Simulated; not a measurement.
ScTe: why energy differences converge before total energies

Computed with an electronic-structure code, DFT PBEsol, scalar-relativistic, plane waves, PAW.

```yaml
crystal:
  lattice:
    - [4.12200, 0.00000, 0.00000]
    - [-2.06100, 3.56976, 0.00000]
    - [0.00000, 0.00000, 6.73500]
  atoms:
    - { symbol: Sc, position: [0.00000, 0.00000, 0.00000] }
    - { symbol: Sc, position: [0.00000, 0.00000, 0.50000] }
    - { symbol: Te, position: [0.33333, 0.66667, 0.25000] }
    - { symbol: Te, position: [0.66667, 0.33333, 0.75000] }
```

| Quantity | Value |
| --- | --- |
| Γ-centred k-mesh | 12×12×6 |
| occupation rule | Gaussian smearing, 0.1 eV |
| spin treatment | unpolarised |

A second cell has all atoms moved and the lattice slightly strained:

```yaml
crystal:
  lattice:
    - [4.12582, -0.02605, -0.05361]
    - [-2.08547, 3.57493, 0.05410]
    - [-0.08759, 0.05151, 6.77983]
  atoms:
    - { symbol: Sc, position: [0.00438, 0.00095, 0.00629] }
    - { symbol: Sc, position: [0.98582, 0.99328, 0.49375] }
    - { symbol: Te, position: [0.31543, 0.65545, 0.25026] }
    - { symbol: Te, position: [0.68392, 0.33354, 0.75680] }
```

It ran on a 8×8×4 mesh, another than the first cell's, which shifts the difference by nearly the same amount at every cutoff. Both were run at several values of the cutoff; energies per atom at zero smearing, errors against the largest value (420 eV), which isn't proved converged itself.

```json
{"cutoff": "250 eV", "error, first cell (meV)": "568.64", "error, second cell (meV)": "569.97"}
{"cutoff": "300 eV", "error, first cell (meV)": "42.32", "error, second cell (meV)": "42.35"}
{"cutoff": "350 eV", "error, first cell (meV)": "1.55", "error, second cell (meV)": "1.54"}
```

At the largest value the second cell lies 14.36 meV/atom above the first. What is the error of that difference at each value, and where does each quantity come within 1 meV/atom?

The error of the difference is the second cell's error less the first's:
```json
{"cutoff": "250 eV", "difference (meV)": "15.69", "its error (meV)": "1.33"}
{"cutoff": "300 eV", "difference (meV)": "14.38", "its error (meV)": "0.02"}
{"cutoff": "350 eV", "difference (meV)": "14.36", "its error (meV)": "-0.01"}
```

No value below the largest brings the first cell's total energy within 1 meV/atom, while the difference is there from 300 eV on. Most of the error cancels, by a factor of about 426 in the median. A missing short wave mostly misdescribes the region near each nucleus, which both cells share; what doesn't cancel comes largely from the change of volume and bonding.

1 further run of this set isn't shown.

Timing: 8 timed runs behind this (PBEsol single point; inputs of 4 atoms) needed 2.5 to 15 s of wall time each (median 6.8 s), on 2 threads (processor not recorded). The program was a development build.
